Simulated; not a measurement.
## MoS2 under strain — quadrupolar parameters

The cell is an entry of the Crystallography Open Database (COD), relaxed with PBE at fixed cell and then changed (z stretched by 2 %, ions relaxed).

```yaml
crystal:
  lattice:
    - [1.58150, 0.91308, 6.24580]
    - [-1.58150, 0.91308, 6.24580]
    - [0.00000, -1.82616, 6.24580]
  atoms:
    - { symbol: Mo, position: [0.00000, 0.00000, 0.00000] }
    - { symbol: S, position: [0.24984, 0.24984, 0.24984] }
    - { symbol: S, position: [0.41686, 0.41686, 0.41686] }
```

Atoms are numbered from 1 in the order listed; like atoms form one site, named after its first atom.

Method: Kohn–Sham DFT, PBE, plane waves and PAW, scalar-relativistic, collinear spin, 420 eV cutoff, Γ-centred 16×16×16 k-points, Fermi–Dirac smearing 0.02 eV. Start moments as typed (μB): 2 on each Mo, none on the rest.

C_Q = eQV_zz/h, which is 24.18 MHz for Q = 1 b and V_zz = 10²¹ V/m²; η = (V_xx − V_yy)/V_zz.

⁹⁷Mo: I = 5/2, Q = 255.0 mb; S-33: I = 3/2, Q = -69.40 mb. Q values from Pyykkö, Mol. Phys. 116, 1328 (2018).

**Question.** What field gradients does the calculation give at each kind of site?

**Answer.** 

| site | atoms (order as listed) | first shell | V_zz (10²¹ V/m²) | η | C_Q (MHz) |
| --- | --- | --- | --- | --- | --- |
| Mo | 1 | 6 S at 2.40–2.41 Å | -7.36 | 0.00 | -45.4 |
| S2 | 2 | 3 Mo at 2.40 Å | -5.37 | 0.00 | 9.00 |
| S3 | 3 | 3 Mo at 2.41 Å | -5.23 | 0.00 | 8.78 |

An axis of threefold or higher order runs through Mo, S2 and S3, so V_zz lies along it and η is zero.

Without spin–orbit coupling (the program notes it for Mo) the gradients can shift by some per cent, and by up to a factor of two, as the program warns. The start moments die out, and the run ends without spin.

Timing: the run behind this (3 atoms in its input) needed 3.4 min on one thread of Intel Xeon Platinum 8488C (Sapphire Rapids), with a peak memory of 1.2 GiB. The command was `dft run input.yaml --threads 1 --pin off --max-ram 3072MiB --backend cpu --events-out ev --progress --plain --runs-dir out`. The host was shared, and the program was a development build.
